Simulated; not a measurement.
Could NbH2 exist in this structure?

Plane-wave DFT with scalar-relativistic PAW potentials. The crystal relaxes under PBE to Fm-3m with a = 4.560 Å, 7.90 Å³/atom. No spin polarisation.

```cif
data_structure
_symmetry_space_group_name_H-M 'Fm-3m'
_symmetry_Int_Tables_number 225
_cell_length_a 4.5599
_cell_length_b 4.5599
_cell_length_c 4.5599
_cell_angle_alpha 90.000
_cell_angle_beta 90.000
_cell_angle_gamma 90.000
_cell_volume 94.81
loop_
_atom_site_label
_atom_site_type_symbol
_atom_site_symmetry_multiplicity
_atom_site_Wyckoff_symbol
_atom_site_fract_x
_atom_site_fract_y
_atom_site_fract_z
_atom_site_occupancy
Nb1 Nb 4 a 0.00000 0.00000 0.00000 1
H1 H 8 c 0.25000 0.75000 0.75000 1
```

**Question.** Test it against the elements, against displacements at the zone centre and against strain.

**Answer.**
- Energy over the elements: -0.245 eV/atom (PBE, standard states in the same functional, gases uncorrected)
- Optical modes at Γ: all 6 real, 1112 to 1294 cm⁻¹ (PBEsol, no gap at this level, so no LO-TO term)
- Least eigenvalue of the elastic tensor: 86 GPa (PBEsol, smearing 0.15 eV on a cell relaxed with it; where the run has no gap this value hangs on mesh and smearing)

It passes all three tests. So it is a local minimum against everything tried and bound against the elements. Modes at other wave vectors, other structures and decomposition into other compounds weren't tested here. The modes and the tensor belong to cells relaxed at their own level (7.70 Å³/atom for the tensor), not to the cell shown.

Run times: 7 timed runs behind this took 1 to 74 s of wall time each (median 4.1 s), on 1 to 4 threads of Arm Neoverse V1 (where recorded). Among them: PBE cell relaxation (3 atoms), 3.1 s on 4 threads; PBEsol phonon run, 26 s on one thread; PBEsol elastic-constant run (3 atoms), 74 s on one thread. This isn't a like-for-like benchmark. Some hosts were shared with other jobs. The program was a development build.
